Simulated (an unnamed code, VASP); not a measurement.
MgH2O2: VASP beside the unnamed code

```xyz
5
Lattice="2.9992 0.0000 0.0000 -1.4996 2.5973 0.0000 0.0000 0.0000 4.9637" Properties=species:S:1:pos:R:3 pbc="T T T"
Mg    0.0000    0.0000    0.0000
H     1.4996    0.8658    2.9124
H     0.0000    1.7316    2.0513
O     1.4996    0.8658    3.8774
O     0.0000    1.7316    1.0863
```

Change from the starting cell: biaxial strain in the a-b plane, c and atoms relaxed: -6.0 %.

Alike in both runs: functional PBE; k mesh 12 × 12 × 6; occupations gaussian, width 0.02 eV; no spin polarisation.

The unnamed code relaxed the structure, and its values are those at the end. VASP's run is a single point on that final structure, the one shown.

```csv
,VASP,unnamed code
version,VASP 6.6.1,unnamed code
potentials or method,"VASP PAW PBE potentials, release 64 (Mg, H, O)","scalar-relativistic, plane waves, PAW"
plane-wave cutoff (eV),520,420
valence electrons in the cell,16,24
```

VASP gave:

```
gap on the k mesh at the Fermi level (eV) : 4.30
least direct gap on the mesh (eV)         : 4.30
pressure (GPa)                            : 9.2
rms of the force components (eV/Å)        : 0.065
```

Which values does the unnamed code return?

gap on the k mesh at the Fermi level (eV): 4.32; least direct gap on the mesh (eV): 4.32; pressure (GPa): 9.5; rms of the force components (eV/Å): 0.000.

The two sets of potentials don't hold the same shells in valence.

A k mesh can miss the band edges.

Cost of the runs:

- unnamed code: 20 s of wall time on 1 thread of an Intel Xeon 6975P-C (Granite Rapids), started by `dft run input.yaml --threads 1 --pin off --max-ram 2560MiB --backend cpu --events-out ev --progress --plain --runs-dir out`.

Each time is that of a single run on a shared host, so it is rough. The unnamed code's time covers its whole relaxation, of 11 steps. The unnamed code was a development build.
